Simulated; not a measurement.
# YbGe2Ru2 (I4/mmm): notebook, part 2 of 2

## (3) Single point, PBEsol, collinear spin, random start

Contents of input.yaml:

```yaml
crystal:
  lattice:
    - [-2.1015, 2.1015, 4.8815]
    - [2.1015, -2.1015, 4.8815]
    - [2.1015, 2.1015, -4.8815]
  atoms:
    - { symbol: Yb, position: [0.0, 0.0, 0.0], spin: -0.66 }
    - { symbol: Ru, position: [0.25, 0.75, 0.5], spin: -0.64 }
    - { symbol: Ru, position: [0.75, 0.25, 0.5], spin: 0.34 }
    - { symbol: Ge, position: [0.625, 0.625, 0.0] }
    - { symbol: Ge, position: [0.375, 0.375, 0.0] }
hamiltonian:
  xc: pbesol
  pseudopotentials: { kind: paw }
magnetization:
  spin_polarized: true
kpoints:
  mp_grid: { grid: [9, 9, 9] }
scf:
  occupations: { method: fermi_dirac, width: 0.05 }
output:
  forces: true
  stress: true
  eigenvalues: true
```

Potentials or basis: built-in PAW.

The run is started by

```
$ dft run input.yaml --threads 2 --pin off --max-ram 5632MiB --backend cpu --events-out ev --progress --plain --runs-dir out
```

The program printed:

```text
Warning: RAYON_NUM_THREADS=2 ignored (pool sized by the plan → 2); use --threads N
Engine: dft, aarch64-unknown-linux-gnu
Pseudopotentials: kind: paw
Pseudopotential: Yb, paw, valence charge 24, recommended cutoff 420 eV (normal), Yb.paw
Pseudopotential: Ru, paw, valence charge 16, recommended cutoff 420 eV (normal), Ru.paw
[... 76 lines left out ...]
  atom   1  Yb    -0.00000000     0.00000000    -0.00000000
  atom   2  Ru     0.00000000     0.00000000     0.00000000
  atom   3  Ru    -0.00000000     0.00000000     0.00000000
  atom   4  Ge    -0.00000000     0.00000000     0.80061516
  atom   5  Ge     0.00000000     0.00000000    -0.80061516
  max |Σ_I F_I| component: 2.22e-16 eV/Å
--- Stress (GPa, compression-positive) ---
       -1.755571       0.000000       0.000000
        0.000000      -1.755571       0.000000
        0.000000       0.000000       2.384080
  P = ⅓ Tr σ = -0.3757 GPa (-3.757 kbar)
--- Band table (eV; the first three rows and the last of 150) ---
  k-point 0 ↑: bands = ["-55.6603", "-55.6260", "-34.9473", "-25.8617", "-25.8617", "-25.6656", "-25.6656", "-25.6600", "-25.6139", "-7.8314", "-7.7520", "-7.7520", "-7.6692", "-7.6643", "-7.6542", "-7.6431", "-7.6431", "-7.6325", "-7.5962", "-7.2518", "-7.2518", "-7.1643", "5.1341", "8.3962", "10.7591", "12.4237", "12.4237", "12.8932", "14.1651", "14.8033", "14.8033", "15.3372", "15.6410", "15.9108", "15.9108", "15.9623", "15.9904", "16.0147", "16.0147", "16.2324", "16.3118", "16.3118", "16.4056", "17.0251", "17.6659", "19.6164", "19.6164", "19.8725", "20.5965", "21.6573", "23.2150", "23.7508"]
  k-point 1 ↑: bands = ["-55.6582", "-55.6280", "-34.9471", "-25.8649", "-25.8368", "-25.6921", "-25.6633", "-25.6571", "-25.6164", "-7.8318", "-7.7539", "-7.7499", "-7.6695", "-7.6638", "-7.6603", "-7.6446", "-7.6444", "-7.6332", "-7.5938", "-7.2560", "-7.2559", "-7.1653", "5.3151", "8.4517", "10.9603", "12.0457", "12.5440", "13.0876", "13.8581", "14.3889", "15.1823", "15.3535", "15.5589", "15.8262", "15.8655", "15.9717", "15.9866", "16.0049", "16.0099", "16.0529", "16.2057", "16.2137", "16.2501", "16.8972", "17.9569", "18.5931", "20.1588", "20.1888", "21.3405", "22.4050", "22.5370", "23.3003"]
  k-point 2 ↑: bands = ["-55.6531", "-55.6330", "-34.9466", "-25.8731", "-25.7733", "-25.7587", "-25.6575", "-25.6496", "-25.6227", "-7.8324", "-7.7588", "-7.7484", "-7.6699", "-7.6693", "-7.6623", "-7.6480", "-7.6478", "-7.6369", "-7.5886", "-7.2677", "-7.2665", "-7.1651", "5.7631", "8.5874", "11.0989", "11.9039", "12.8558", "13.3060", "13.4431", "13.6001", "15.1546", "15.3122", "15.5299", "15.5844", "15.6128", "15.8994", "15.9663", "15.9944", "15.9945", "16.0508", "16.0876", "16.1111", "16.1808", "16.7003", "17.9997", "18.2188", "20.5524", "21.2666", "21.7259", "21.9524", "22.5461", "23.4913"]
  k-point 74 ↓: bands = ["-55.6592", "-55.6270", "-34.9475", "-25.8564", "-25.8559", "-25.6721", "-25.6715", "-25.6580", "-25.6148", "-7.8309", "-7.7511", "-7.7503", "-7.6776", "-7.6561", "-7.6495", "-7.6456", "-7.6446", "-7.6408", "-7.5869", "-7.2581", "-7.2461", "-7.1872", "6.1028", "7.0745", "11.0313", "12.6215", "12.6433", "13.0213", "13.5959", "13.7910", "13.9058", "14.6441", "15.8185", "15.8506", "15.9155", "15.9886", "16.0070", "16.0224", "16.0290", "16.2608", "16.2737", "16.5679", "17.7733", "18.1802", "19.3958", "20.0661", "20.2674", "20.4339", "21.2363", "21.5630", "22.0288", "22.3729"]
```

Wall time 7.6 min (2 threads of Arm Neoverse N1, shared host); peak memory 0.94 GiB.

Results:

```
Free energy            : -33819.2604 eV
Pressure               : -0.4 GPa
Largest force          : 0.801 eV/Å
Band gap on the k mesh : none (metal or under the smearing width)
Net moment             : 0.00 μB per cell
Absolute moment        : 0.00 μB per cell
```

Forces on the atoms (eV/Å):
```
Yb   0.000  0.000  0.000
Ru   0.000  0.000  0.000
Ru   0.000  0.000  0.000
Ge   0.000  0.000  0.801
Ge   0.000  0.000 -0.801
```

Stress tensor (GPa, compression positive):
```
-1.76  0.00  0.00
 0.00 -1.76  0.00
 0.00  0.00  2.38
```

Caveat: spin-orbit coupling is left out, which moves the levels of the heavy elements; the cell's inner coordinates are idealised or old, which leaves forces on the atoms; without U or exact exchange the f levels are misplaced, which can close gaps and shift moments and volumes; the PAW data sets come from PBE, with cores solved anew for the run's functional, which leaves a small shift of forces and pressure; the starting moments weren't kept.
